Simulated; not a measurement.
Crystal: Cu3Sn.

```
CELL_PARAMETERS angstrom
0.00000 3.08303 3.08303
3.08303 0.00000 3.08303
3.08303 3.08303 0.00000
ATOMIC_POSITIONS crystal
Sn 0.00000 0.00000 0.00000
Cu 0.25000 0.25000 0.25000
Cu 0.75000 0.75000 0.75000
Cu 0.50000 0.50000 0.50000
```

The cell comes from a database or a generator and needn't be the stable form of this composition.

Below is the output of the program for this cell. Logs are shortened: lines on timing, memory, paths and dates and some standing lists are left out, and cuts for length are marked.

```text
Warning: RAYON_NUM_THREADS=2 ignored (pool sized by the plan → 2); use --threads N
scf.n_extra_bands = 10 over 36 filled bands (N_el = 71.0): the run solves 46 bands
Engine: dft, aarch64-unknown-linux-gnu
Pseudopotentials: kind: paw
Pseudopotential: Sn, paw, valence charge 14, recommended cutoff 420 eV (normal), Sn.paw
Pseudopotential: Cu, paw, valence charge 19, recommended cutoff 420 eV (normal), Cu.paw
Functional definition: PBEsol
  exchange = pbesol_x
  correlation = pbesol_c
Crystal: 4 atoms, lattice volume = 58.609 Å³
Basis set: ecut = 420 eV, 1139 PW (Γ), exchange–correlation on 60×60×60 points (8 copies of the dense FFT grid, shifted against one another)
Bands: 46, of which v1, the nominal top of the filled ones, is band 36 counted from 1 (35 counted from 0)
Symmetry: 48 space group operations
Space group: Fm-3m (ITA 225), of the structure as read, at distance tolerance 3.9e-5 Å
k-points: 8 of 64
Non-local potential: Sn, projectors of the file, l = 0: 2, l = 1: 2, l = 2: 2, l = 3: 2
Non-local potential: Cu, projectors of the file, l = 0: 3, l = 1: 2, l = 2: 3, l = 3: 1
PAW form: soft (Blöchl's): semilocal exchange-correlation on the pseudo side does not see the compensation charge
PAW frozen core: Sn, regenerated for the run's functional, and the local potential with it (the file was generated under x = pbe(κ = 0.804, μ = 0.2195149727645171), c = pbe(β = 0.06672455060314922))
PAW frozen core: Cu, regenerated for the run's functional, and the local potential with it (the file was generated under x = pbe(κ = 0.804, μ = 0.2195149727645171), c = pbe(β = 0.06672455060314922))
PAW one-centre angular grid: Sn, 590 points (default); XC on 64 Gauss nodes
PAW one-centre angular grid: Cu, 590 points (default); XC on 64 Gauss nodes
[... 22 lines left out ...]
  E_kinetic    = 1088.220579
  E_local      = -13875.372857  (includes V_loc(G=0)·N_el)
  E_nonlocal   = 1158.000466
  E_hartree    = 6307.193323
  E_xc         = -643.757433
  E_vxc        = -440.082371  (∫ρ·V_xc dr)
  E_paw        = -8959.710241  (= ΣΔE_a)
  E_vpaw       = -1731.046958  (= ΣTr[D̂ρ^β])
  E_aug_tail   = 0.000691  (compensation charges beyond the density's cutoff)
  E_ewald      = -10791.261650
  E_core_change = 0.903446  (= ΣΔE_core)
  E_smearing   = -0.014747  (= −TS)
  E_closure    = -0.000000  (closes the sum)
  Σ components = -25715.798423   (vs F -25715.798423, Δ=0.00e0)
--- Forces (eV/Å), atoms counted from 1 ---
  atom   1  Sn    -0.00000000     0.00000000     0.00000000
  atom   2  Cu    -0.00000000    -0.00000000    -0.00000000
  atom   3  Cu     0.00000000    -0.00000000     0.00000000
  atom   4  Cu     0.00000000    -0.00000000    -0.00000000
  max |Σ_I F_I| component: 1.16e-17 eV/Å
--- Stress (GPa, compression-positive) ---
       -7.181385      -0.000000      -0.000000
       -0.000000      -7.181385       0.000000
        0.000000       0.000000      -7.181385
  P = ⅓ Tr σ = -7.1814 GPa (-71.814 kbar)
--- Band table (eV; the first three rows and the last of 8) ---
  k-point 0: bands = ["-97.2650", "-97.2642", "-96.8332", "-54.7985", "-54.7985", "-54.7985", "-54.7944", "-54.7944", "-54.7944", "-54.3684", "-54.3684", "-54.3684", "-6.0032", "-6.0032", "-6.0032", "-5.9542", "-5.9542", "4.2915", "11.0214", "11.0214", "11.0214", "11.3347", "11.3347", "12.0256", "12.0256", "12.0256", "12.7943", "12.7943", "12.7943", "12.8284", "12.8284", "13.0546", "13.0546", "16.9262", "17.8034", "17.8034", "17.8034", "18.9423", "18.9423", "18.9423", "19.5267", "20.6543", "20.6543", "20.6543", "25.1875", "25.1875"]
  k-point 1: bands = ["-97.2649", "-97.2644", "-96.8332", "-54.7981", "-54.7980", "-54.7980", "-54.7950", "-54.7950", "-54.7947", "-54.3685", "-54.3683", "-54.3683", "-6.0032", "-5.9990", "-5.9990", "-5.9528", "-5.9528", "5.0115", "10.2284", "11.0184", "11.0184", "11.5711", "11.5711", "11.8813", "11.9589", "11.9589", "12.3181", "12.4841", "12.4841", "12.9444", "12.9444", "13.0340", "13.0340", "14.3428", "16.9961", "16.9961", "17.0952", "18.8333", "18.8333", "19.4491", "20.7771", "21.6408", "21.6408", "24.9691", "27.7275", "27.7275"]
  k-point 2: bands = ["-97.2646", "-97.2646", "-96.8333", "-54.7968", "-54.7968", "-54.7966", "-54.7963", "-54.7962", "-54.7962", "-54.3686", "-54.3683", "-54.3683", "-6.0034", "-5.9955", "-5.9955", "-5.9507", "-5.9507", "6.4193", "8.3305", "11.0828", "11.0828", "11.6445", "11.7378", "11.7378", "11.9399", "11.9399", "12.2381", "12.2381", "12.2862", "12.9170", "12.9170", "13.0490", "13.0490", "13.2102", "16.8475", "16.8520", "16.8520", "17.8422", "17.8422", "19.0525", "24.8029", "25.3787", "25.3787", "25.5745", "25.6448", "25.6448"]
  k-point 7: bands = ["-97.2646", "-97.2646", "-96.8333", "-54.7999", "-54.7991", "-54.7966", "-54.7966", "-54.7934", "-54.7934", "-54.3685", "-54.3685", "-54.3681", "-6.0002", "-6.0002", "-5.9854", "-5.9581", "-5.9474", "7.1881", "9.7782", "9.7782", "10.5272", "11.5509", "11.8159", "11.8159", "11.8749", "12.0641", "12.0641", "12.3821", "12.4020", "12.9543", "12.9543", "12.9929", "13.0590", "13.1903", "13.1903", "13.2062", "19.3085", "19.4636", "20.0222", "20.0222", "25.7033", "25.7033", "26.4146", "27.0637", "27.6668", "27.9704"]
```

**Question.** Write the input and the command behind it.

**Answer.** Band structure with PBEsol, no spin polarisation. The files as run (others can give the same):

input.yaml
```yaml
crystal:
  lattice:
    - [0.0, 3.083025, 3.083025]
    - [3.083025, 0.0, 3.083025]
    - [3.083025, 3.083025, 0.0]
  atoms:
    - { symbol: Sn, position: [0.0, 0.0, 0.0] }
    - { symbol: Cu, position: [0.25, 0.25, 0.25] }
    - { symbol: Cu, position: [0.75, 0.75, 0.75] }
    - { symbol: Cu, position: [0.5, 0.5, 0.5] }
hamiltonian:
  xc: pbesol
  pseudopotentials: { kind: paw }
kpoints:
  mp_grid: { grid: [4, 4, 4] }
  band_path:
    path:
      - [[0.0, 0.0, 0.0], [0.5, 0.0, 0.5], [0.5, 0.25, 0.75], [0.375, 0.375, 0.75], [0.0, 0.0, 0.0], [0.5, 0.5, 0.5], [0.625, 0.25, 0.625], [0.5, 0.25, 0.75], [0.5, 0.5, 0.5], [0.375, 0.375, 0.75]]
      - [[0.625, 0.25, 0.625], [0.5, 0.0, 0.5]]
    npoints: 14
scf:
  occupations: { method: fermi_dirac, width: 0.05 }
  n_extra_bands: 10
output:
  forces: true
  stress: true
  eigenvalues: true
  fatbands: false
```

Potentials or basis: built-in PAW.
Launch:
```sh
$ dft run input.yaml --threads 2 --pin off --max-ram 5632MiB --backend cpu --events-out ev --progress --plain --runs-dir out
```

Caveat: the k mesh is coarse (spacing up to 0.44 Å⁻¹), so the values aren't converged; spin-orbit coupling is left out, which moves the levels of the heavy elements; the PAW data sets come from PBE, with cores solved anew for the run's functional, which leaves a small shift of forces and pressure.

The PBEsol band structure behind this (4 atoms in its input) took 5.4 s (wall time) on 2 threads of Arm Neoverse V1, with a peak memory of 0.43 GiB. The host was shared, and the program was a development build.
